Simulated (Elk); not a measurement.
Pd (Fm-3m), optical spectra: input and output

Computed with LDA, all-electron APW+lo in Elk 11.2.3 with local patches, scalar-relativistic; not a measurement.

The folder already holds the converged ground state and the states on this k mesh.

The species files are Elk's own with the sphere radii set to Pd 2.39 bohr.

Launched as:

```sh
OMP_NUM_THREADS=1 elk
```

Input file:

```
tasks
  121

xctype
  3

rgkmax
  7.5

gmaxvr
  10.0

lmaxapw
  9

lmaxo
  7

lmaxi
  2

nrmtscf
  1.5

lradstp
  4

nempty
  10

epspot
  1e-06

epsengy
  0.0001

maxscl
  150

swidth
  0.004

lorbcnd
  .true.

nxlo
  3

intraband
  .true.

sppath
  './'

avec
  0.00000000000 3.67835190158 3.67835190158
  3.67835190158 0.00000000000 3.67835190158
  3.67835190158 3.67835190158 0.00000000000

atoms
  1
  'Pd.in'
  1
  0.000000000000 0.000000000000 0.000000000000   0.000 0.000 0.000

ngridk
  20 20 20

wplot
  100 100 0
  0.007350 0.742336

optcomp
  1 1
  2 2
  3 3
```

Output:

```
| Elk code version 11.2.3 started |

| Current task : 121 |

Info(dielectric):
 dielectric tensor written to EPSILON_ij.OUT
 optical conductivity written to SIGMA_ij.OUT
 plasma frequency written to PLASMA_ij.OUT
 for components
  i = 1, j = 1
  i = 2, j = 2
  i = 3, j = 3

| Elk code stopped |
```

The tasks finished; they iterate nothing.

Optical constants:

Independent-particle optical response of a crystal from Kohn-Sham bands on the k mesh, Lorentzian lines, Drude term, no local fields or excitons; Cartesian axes as in the input; normal incidence from vacuum, light polarised along x.

| Quantity | Value |
| --- | --- |
| Line width | 0.1088 eV |
| Further gaussian width | 0.3 eV |

```csv
photon energy (eV),refractive index,extinction,reflectivity,loss function,absorption (×10⁵ cm⁻¹)
1.2,3.176,6.791,0.8001,0.0137,8.259
2.4,1.678,4.175,0.7271,0.0342,10.16
3.6,1.166,2.747,0.6189,0.0807,10.03
4.8,1.109,1.992,0.473,0.1635,9.69
6,0.967,1.63,0.4071,0.2445,9.91
7.2,0.865,1.09,0.2584,0.5028,7.954
8.4,1.184,0.73,0.107,0.4617,6.218
9.6,1.394,0.824,0.1302,0.3339,8.021
10.8,1.421,0.781,0.1217,0.3212,8.553
12,1.448,0.799,0.1265,0.3094,9.714
13.2,1.454,0.86,0.1399,0.307,11.51
14.4,1.398,0.891,0.1455,0.3298,13
15.6,1.311,0.879,0.1421,0.3713,13.89
16.8,1.28,0.804,0.1241,0.3942,13.69
18,1.356,0.72,0.1063,0.3513,13.13
19.2,1.584,0.837,0.1413,0.2573,16.3
```

**Optical peaks**

A zero of eps1 gives a sharp plasmon only where eps2 is small.

* Window top: 20 eV
* Line width: 0.1088 eV
* Further gaussian width: 0.3 eV
* ε₁ rises through zero at x: 7.49 eV
* ε₂ there x: 1.76
* Plasma energy (x, y, z): 7.604, 7.604, 7.604 eV
* Reflectivity at 1 eV, x-polarised: 0.8199
* Reflectivity at 2 eV, x-polarised: 0.7523
* Reflectivity at 3 eV, x-polarised: 0.6806

### Dielectric function

| Item | Value |
| --- | --- |
| Line width | 0.1088 eV |
| Further gaussian width | 0.3 eV |

```tsv
photon energy (eV)	dielectric real xx	dielectric imag xx
1.2	-36.03	43.13
2.4	-14.61	14.01
3.6	-6.189	6.407
4.8	-2.739	4.416
6	-1.72	3.153
7.2	-0.439	1.887
8.4	0.869	1.73
9.6	1.265	2.299
10.8	1.408	2.22
12	1.458	2.313
13.2	1.375	2.502
14.4	1.161	2.491
15.6	0.947	2.304
16.8	0.992	2.059
18	1.321	1.952
19.2	1.809	2.653
```

Keep in mind: basis or tolerance not converged; this read-out of Elk was held against a second program or published values on a few crystals only; settings unsound, results are not properties of the crystal; spectra summed at the mesh points alone.

Cost: 9 s on 1 thread of Arm Neoverse V1 (shared host), peak memory 0.05 GiB.
